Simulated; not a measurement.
O in its lowest state found on the top face of a (001) slab of Si2Mo (I4/mmm (No. 139)), 6 planes, outer planes Si (top) and Si (bottom); 1 a cell of 10.18 Å², its atoms last:

```
CELL_PARAMETERS angstrom
3.19007 0.00000 0.00000
0.00000 3.19007 0.00000
0.00000 0.00000 25.49082
ATOMIC_POSITIONS crystal
Si 0.00000 0.00000 0.33345
Mo 0.50000 0.50000 0.38406
Si 0.00000 0.00000 0.43467
Si 0.50000 0.50000 0.48546
Mo 0.00000 0.00000 0.53379
Si 0.50000 0.50000 0.58987
O 0.00000 0.50000 0.62260
```

The calculation used DFT PBEsol, scalar-relativistic, plane waves, PAW. Cutoff 420 eV; k points 9×9×1 on the computed 7-atom cell (Γ-centred); Gaussian smearing, width 0.10 eV; no spin polarisation. A dipole correction removes the field between periodic images along c.

The clean top face has a work function of 4.47 eV. Adsorption changes the slab's dipole along +c by Δp = -0.0443 e·Å a cell (-0.21 D an adsorbate).

Question: What change of work function does the Helmholtz equation give?

Answer: A sheet of dipoles makes a step in an electron's potential energy of −e·Δp/(ε0·A), and e/ε0 = 180.95 eV·Å for Δp in e·Å: −180.95 × (-0.0443)/10.18 = +0.79 eV. This is the change of φ(top) − φ(bottom). If the bottom face is unmoved, φ(top) becomes 5.25 eV.

Question: How does that compare with the calculation?

Answer: φ(top) changes by +0.79 eV and φ(bottom) by 0.00 eV, so their difference changes by +0.79 eV. The bottom face hardly moves.

Question: What does the sign say about the electrons?

Answer: The change of dipole points into the surface (negative end outward), so the work function rises. Electrons gather on the vacuum side. Δp also holds the adsorbate's own dipole and the moves of the surface atoms, so it isn't a charge transfer alone.

Spin polarisation was left out, and a magnetic state may lie lower.

Wall times, where recorded: PBEsol relaxation (4 runs, 6 to 7 atoms), 18 s to 2.7 min each on one thread; PBEsol single point, 2.3 min on 4 threads; PBEsol cell relaxation (3 atoms), 3.2 min on one thread. They ran on various Arm Neoverse and Intel Xeon processors (where recorded). Launch command of the longest: `dft run input.yaml --threads 1 --pin off --max-ram 2560MiB --backend cpu --events-out ev --progress --plain --runs-dir out`. Each time covers all that its run computed. Some hosts were shared with other jobs. The program was a development build.
